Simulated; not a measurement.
This script for the DFT code, driven from Python starts 3 runs on SrC₂, space group C2/c. What input does the engine get in each?

The script, `src2.py`:
```python
# -*- coding: utf-8 -*-
"""Density of SrC2 less that of its sublattices."""

from dataclasses import dataclass

import dft as az
import numpy as np


@dataclass
class Options:
    occupations: str = "gaussian"
    tolerance: float = 1e-06
    xc: str = "pbesol"
    ecut: int = 460
    kmesh: tuple[int, ...] = (5, 5, 3)


settings = Options()

VECTORS = np.array([
    [3.52275, -2.23405, 0.0],
    [3.52275, 2.23405, 0.0],
    [-2.274664, 0.0, 7.339183],
])
SITES = [
    ("Sr", [0.8167, 0.1833, 0.25]),
    ("Sr", [0.1833, 0.8167, 0.75]),
    ("C", [0.113, 0.443, 0.061]),
    ("C", [0.557, 0.887, 0.439]),
    ("C", [0.887, 0.557, 0.939]),
    ("C", [0.443, 0.113, 0.561]),
]


def on_lattice(cell):
    crystal = az.Crystal(lattice=az.Lattice.of(cell))
    for symbol, position in SITES:
        crystal = crystal.atom(symbol, position)
    return crystal

# same cell, cutoff and mesh for the crystal and its parts
def solve(crystal):
    return (
        crystal.calculation()
        .occupations(settings.occupations)
        .scf(tolerance=settings.tolerance)
        .functional(settings.xc)
        .basis(settings.ecut, grid_basis="typed")  # a bare number is in eV
        .kpoints(*settings.kmesh)  # the mesh must be finer for metals
        .density()  # keep the density on its grid
        .run(threads=1)
    )


whole = solve(on_lattice(VECTORS))
difference = whole.density().channels[0].density_e_per_ang3.copy()
binding = whole.report["free_energy_ev"]
for element in ["Sr", "C"]:
    part = az.Crystal(lattice=az.Lattice.of(VECTORS))
    for symbol, position in SITES:
        if symbol == element:
            part = part.atom(symbol, position)
    alone = solve(part)
    difference -= alone.density().channels[0].density_e_per_ang3
    binding -= alone.report["free_energy_ev"]
    print(f"{element} sublattice: {alone.report['n_electrons']:g} electrons, {alone.report['n_iterations']} iterations")

voxel = abs(np.linalg.det(VECTORS)) / difference.size
print(f"energy of the crystal less its unpolarised sublattices: {binding / len(SITES):.4f} eV/atom")
print(f"net charge of the difference {difference.sum() * voxel:.5f} e, charge rearranged {0.5 * np.abs(difference).sum() * voxel:.3f} e")
print(f"extremes {difference.min():.4f} and {difference.max():.4f} e/A^3")
for (symbol, position) in SITES:
    index = tuple(int(round(p * n)) % n for p, n in zip(position, difference.shape))
    print(f"  change of the pseudo-density at the grid point nearest {symbol}: {difference[index]:+.4f} e/A^3")
profile = difference.mean(axis=(0, 1))
print("planar mean along the third vector:", np.round(profile[:: max(len(profile) // 12, 1)], 4))
```

Run 1:
```yaml
crystal:
  lattice:
    - [3.52275, -2.23405, 0.0]
    - [3.52275, 2.23405, 0.0]
    - [-2.274664, 0.0, 7.339183]
  atoms:
    - { symbol: Sr, position: [0.8167, 0.1833, 0.25] }
    - { symbol: Sr, position: [0.1833, 0.8167, 0.75] }
    - { symbol: C, position: [0.113, 0.443, 0.061] }
    - { symbol: C, position: [0.557, 0.887, 0.439] }
    - { symbol: C, position: [0.887, 0.557, 0.939] }
    - { symbol: C, position: [0.443, 0.113, 0.561] }
basis:
  ecutwfc: 460.0
  fft_grid_basis: typed
kpoints:
  mp_grid:
    grid: [5, 5, 3]
hamiltonian:
  xc: pbesol
scf:
  convergence:
    dr2_threshold: 1.0e-06
  occupations:
    method: gaussian
output:
  write_density: true
```

Run 2, against run 1:
```diff
-    - { symbol: C, position: [0.113, 0.443, 0.061] }
-    - { symbol: C, position: [0.557, 0.887, 0.439] }
-    - { symbol: C, position: [0.887, 0.557, 0.939] }
-    - { symbol: C, position: [0.443, 0.113, 0.561] }
```

Run 3, against run 1:
```diff
-    - { symbol: Sr, position: [0.8167, 0.1833, 0.25] }
-    - { symbol: Sr, position: [0.1833, 0.8167, 0.75] }
```

```console
$ python src2.py
Sr sublattice: 20 electrons, 6 iterations
C sublattice: 16 electrons, 6 iterations
energy of the crystal less its unpolarised sublattices: -3.1341 eV/atom
net charge of the difference 0.00000 e, charge rearranged 1.408 e
extremes -0.2472 and 0.6546 e/A^3
  change of the pseudo-density at the grid point nearest Sr: -0.0421 e/A^3
  change of the pseudo-density at the grid point nearest Sr: -0.0421 e/A^3
  change of the pseudo-density at the grid point nearest C: +0.0823 e/A^3
  change of the pseudo-density at the grid point nearest C: +0.0823 e/A^3
  change of the pseudo-density at the grid point nearest C: +0.0823 e/A^3
  change of the pseudo-density at the grid point nearest C: +0.0823 e/A^3
planar mean along the third vector: [-0.0066 -0.0048  0.0102 -0.0037 -0.0007  0.0117 -0.0105 -0.0077  0.0041
  0.007  -0.0054  0.0031  0.0102 -0.0103]
```

Notes:
- These settings explore the input space; cutoff and mesh may be short of convergence.
- The fields are valence quantities on the plane-wave grid; their values near the nuclei depend on the potentials.
- The starting cell is as deposited in a crystallographic database; the results hold for this polymorph, which needn't be the stable one.
- Charge moved counts every rearrangement, bonding and polarisation too, and is no transfer between atoms; the bare sublattices are artificial references. Values near the nuclei depend on the potentials.
- Hardware and time: 6.4 s on 1 thread of Arm Neoverse V2 (shared host), peak memory 0.41 GiB.
